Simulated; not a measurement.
## CaF2 (Fluorite): the effect of functional

The system is CaF2 (Fluorite).

```xyz
3
Lattice="0.0000 2.7491 2.7491 2.7491 0.0000 2.7491 2.7491 2.7491 0.0000" Properties=species:S:1:pos:R:3 pbc="T T T"
Ca    0.0000    0.0000    0.0000
F     4.1236    4.1236    4.1236
F     1.3745    1.3745    1.3745
```

The cell isn't the ideal one: volume scaled by 1.02.

Alike in all runs:

| Quantity | Value |
| --- | --- |
| Program | unnamed code |
| Task | single point |
| Potentials or basis | all-electron LAPW, scalar-relativistic |
| Basis error allowed | 0.002 eV/atom |
| k mesh | 8 × 8 × 8 |
| Occupations | fermi-dirac, width 0.05 eV |
| Spin | no spin polarisation |

```tsv
functional	cutoff	gap on the mesh (eV)	pressure (GPa)
LDA	236 eV (chosen from the basis error)	6.80	-7.8
PBEsol	237 eV (chosen from the basis error)	?	?
r2SCAN	237 eV (chosen from the basis error)	7.84	-2.7
```

What does the run with functional PBEsol give?

gap on the mesh 6.99 eV; pressure -3.4 GPa.

A k mesh can miss the band edges.

Runs at the PBE level aren't shown here.

Wall times with 3 atoms in the input: LDA single point, 2.8 s; PBEsol single point, 2.9 s; r2SCAN single point, 3.7 s. They ran on 2 threads of Arm Neoverse V2. This isn't a like-for-like benchmark. The hosts were shared, and the program was a development build.
